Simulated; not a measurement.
SrYGa3O7: ⁷¹Ga NMR of the central transition

Cell: a Materials Project structure (computed, not necessarily an observed phase), atoms as given.

```cif
data_SrYGa3O7
_symmetry_space_group_name_H-M 'Cmm2'
_symmetry_Int_Tables_number 35
_cell_length_a 11.1752
_cell_length_b 11.5015
_cell_length_c 5.2984
_cell_angle_alpha 90.000
_cell_angle_beta 90.000
_cell_angle_gamma 90.000
loop_
_atom_site_label
_atom_site_type_symbol
_atom_site_symmetry_multiplicity
_atom_site_Wyckoff_symbol
_atom_site_fract_x
_atom_site_fract_y
_atom_site_fract_z
Sr Sr 4 e 0.5000 0.6625 0.5085
Y Y 4 d 0.6596 0.0000 0.4821
Ga5 Ga 4 e 0.5000 0.8609 0.9647
Ga6 Ga 4 d 0.8498 0.0000 0.0326
Ga9 Ga 4 c 0.2500 0.2500 0.0083
O11 O 2 a 0.0000 0.0000 0.1757
O12 O 2 b 0.5000 0.0000 0.7785
O13 O 4 e 0.5000 0.8764 0.3081
O14 O 4 d 0.8406 0.0000 0.6919
O17 O 8 f 0.6269 0.7915 0.7956
O18 O 8 f 0.7767 0.1216 0.2177
```

One atom of each set is listed; the run and its k-mesh use a cell of 24 atoms with edges of 8.02, 8.02, 5.30 Å.

Level of theory: DFT, PBE, plane waves and PAW, scalar-relativistic, 420 eV cutoff, Γ-centred 3×3×5 k-points, Fermi–Dirac smearing 0.02 eV.

⁷¹Ga has I = 3/2 and Q = 107.0 mb (Pyykkö 2018); at 23.5 T its Larmor frequency is ν₀ = 306.0 MHz. Only the quadrupole interaction is simulated: positions count from each site's isotropic chemical shift, and shift anisotropy, dipolar and J coupling are left out.

Question: What does the ⁷¹Ga spectrum (static powder) show for each site?

Answer: 

```csv
site,first shell,C_Q (MHz),η,P_Q (MHz),δ_QIS (ppm),breadth (kHz)
Ga5,4 O at 1.83–1.88 Å,-15.9,0.69,17.1,-77.6,173
Ga6,4 O at 1.81–1.89 Å,-17.8,0.47,18.5,-91.2,192
Ga9,4 O at 1.84–1.87 Å,8.89,0.66,9.51,-24.2,53.8
```

δ_QIS = −(ν_Q²/30ν₀²)[I(I+1) − 3/4](1 + η²/3) × 10⁶ ppm with ν_Q = 3|C_Q|/[2I(2I−1)]; it falls as 1/B₀² in ppm, and the breadth as 1/B₀ in kHz.

The run behind this (24 atoms in its input) needed 1.8 min on one thread of Arm Neoverse V1. Command: `dft run input.yaml --threads 1 --pin off --max-ram 2560MiB --backend cpu --events-out ev --progress --plain --runs-dir out`. The host was shared, and the program was a development build.
